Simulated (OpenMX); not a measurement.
AlSn:

```
Sn Al
1.0
     4.19811    0.00000    0.00000
    -2.09905    3.63567    0.00000
     0.00000    0.00000    3.30685
Sn Al
1 1
Cartesian
  0.0049 2.4017 1.6397
  0.0147 0.0155 -0.0180
```

The cell comes from a database or a generator and needn't be the stable form of this composition.

The cell isn't the ideal one: atoms moved at random, drawn with an rms of 0.05 Å.

Base run:

| Property | Result |
| --- | --- |
| Program | OpenMX 3.8.5 |
| Functional | PBE |
| Potentials or basis | OpenMX 2013 PBE set, Sn7.0-s3p2d1, Al7.0-s2p1d1, grid cutoff 500 Ry |
| k mesh | 7 × 7 × 9 |
| Occupations | fermi-dirac, width 0.05 eV |
| Spin | no spin polarisation |

Its results: band gap on the k mesh none (metal or under the smearing width); pressure 1.2 GPa; largest force 0.139 eV/Å.

Question: The run is repeated on the same cell with these changes: potentials or basis from OpenMX 2013 PBE set, Sn7.0-s3p2d1, Al7.0-s2p1d1, grid cutoff 500 Ry to OpenMX 2013 PBE set, Sn7.0-s3p2d2, Al7.0-s2p2d1, grid cutoff 160 Ry. What comes out?

Answer: Band gap on the k mesh none (metal or under the smearing width); pressure 0.4 GPa; largest force 0.129 eV/Å.

Caveats: the basis of atomic orbitals isn't converged, which shifts pressures, moduli and gaps; the real-space grid is coarse for these elements, which adds noise of up to some 20 meV/atom to energies and shifts forces, pressures and volumes (some runs).

Of two timed runs behind this (PBE single point; inputs of 2 atoms), the shorter needed 31 s of wall time and the longer 39 s, on one thread of Arm Neoverse V1. Launch command: `openmx AlSn.dat -nt 1 > AlSn.std`. The hosts were shared with other jobs, which can slow a run.
